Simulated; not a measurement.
**Point defect: Cr on a Ga site in AlGaN2**

The calculation used an electronic-structure code, DFT PBE, scalar-relativistic, plane waves, PAW. Settings: 420 eV cutoff, 4×4×4 k-mesh, shifted by half a step, Gaussian smearing of 0.01 eV, collinear spin.

Host crystal, relaxed:

```cif
data_structure
_symmetry_space_group_name_H-M 'P 1'
_symmetry_Int_Tables_number 1
_cell_length_a 3.1683
_cell_length_b 3.1683
_cell_length_c 4.4631
_cell_angle_alpha 90.000
_cell_angle_beta 90.000
_cell_angle_gamma 90.000
_cell_volume 44.80
loop_
_atom_site_label
_atom_site_type_symbol
_atom_site_fract_x
_atom_site_fract_y
_atom_site_fract_z
_atom_site_occupancy
Al1 Al 0.50000 0.50000 0.50000 1
Ga1 Ga 0.00000 0.00000 0.00000 1
N1 N 0.50000 0.00000 0.73827 1
N2 N 0.00000 0.50000 0.26173 1
```

Supercell of 32 atoms, rows in host cell vectors: -2 0 -1; 2 0 -1; 0 -2 1. Atoms relax at the host's cell, keeping the symmetry that the supercell leaves at the site. The cell is small, so energies carry finite-size errors of tenths of an eV. The host's Kohn–Sham gap is 2.65 eV. Atoms are taken from and returned to the elements' standard states. Charged cells are corrected for image charges with the computed static dielectric tensor (mean 9.6) and aligned with the host's potential at far atoms (alignment terms reach 0.09 eV; the program doubts the alignment in some charges, where it is up to 0.09 eV). No band-filling term is added, and the Fermi level counts from the host's valence band top.

Defect: Cr on a Ga site at (0.000, 0.000, 0.000) of the host cell.

Task: What is the formation energy of the neutral defect?

Result: 1.51 eV.

Task: Does the neutral defect carry a moment, and how do its surroundings relax?

Result: It changes the cell's moment by 3.00 μB. The nearest neighbours before are 4 N at 1.97 Å; after relaxation the atoms near the site are 4 N at 1.97 Å; the largest move is 0.05 Å.

Task: Charges +1, 0, -1 were computed. Which is stable where in the gap?

Result: Among the charges computed the stable one is +1 at the valence band top, changing to 0 at 1.89 eV. In charge -1 the extra carrier would gain by moving to a band edge of the host, so it isn't bound in the gap. In charge -1 the cell has partly filled bands: a level of the defect may be part filled, the carrier may sit in the host's bands, or levels may cross between the k points, so transitions that involve it are doubtful. Levels between neighbouring charges: (+1/0) 1.89 eV, (0/-1) 2.85 eV.

Cost: 4 runs of about 62 core-minutes in all, on Arm Neoverse V1 (shared hosts).